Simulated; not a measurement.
**TiNi: the effect of functional**

The system is TiNi.

```xyz
4
Lattice="2.7999 0.0000 0.0000 -0.0013 4.1711 0.0000 -0.4519 -0.0091 4.6491" Properties=species:S:1:pos:R:3 pbc="T T T"
Ni   -0.0221    1.0389    0.8278
Ni    2.3688    3.1231    3.8213
Ti    1.4496    3.1238    1.3404
Ti    0.8971    1.0382    3.3086
```

The cell is a database's computed one.

Alike in all runs:

```yaml
Program: an electronic-structure code
Task: relaxation of cell and atoms
Potentials_or_basis: built-in PAW
Cutoff: "420 eV (not typed: the program's choice for these potentials)"
k_mesh: 10 × 7 × 6
Occupations: fermi-dirac, width 0.05 eV
Spin: collinear spin, ferromagnetic start
Starting_moments: "[1.0, 1.0, 1.0, 1.0] μB"
```

Each run relaxes the cell or the atoms first.

One run gave: relaxed volume 12.84 Å³/atom; relaxed volume 12.84 Å³/atom. Which functional did it use?
A. LDA
B. PBEsol
C. PBE

A.

```tsv
functional	relaxed volume (Å³/atom)	relaxed volume (Å³/atom)
LDA	12.84	12.84
PBE	13.84	13.84
PBEsol	13.28	13.28
```

Caveats: the plane-wave basis is chosen anew once the cell has moved, so the energies of steps on either side of that aren't comparable; the starting moments weren't kept; the PAW data sets come from PBE, with cores solved anew for the run's functional, which leaves a small shift of forces and pressure (some runs).

Wall-clock times with 4 atoms in the input: PBE cell relaxation, 8.3 min; LDA cell relaxation, 9 min; PBEsol cell relaxation, 9.7 min. They ran on 2 threads of Arm Neoverse V2. Launch command: `dft run input.yaml --threads 2 --pin off --max-ram 5632MiB --backend cpu --events-out ev --progress --plain --runs-dir out`. This isn't a like-for-like benchmark. The hosts were shared with other jobs. The program was a development build.
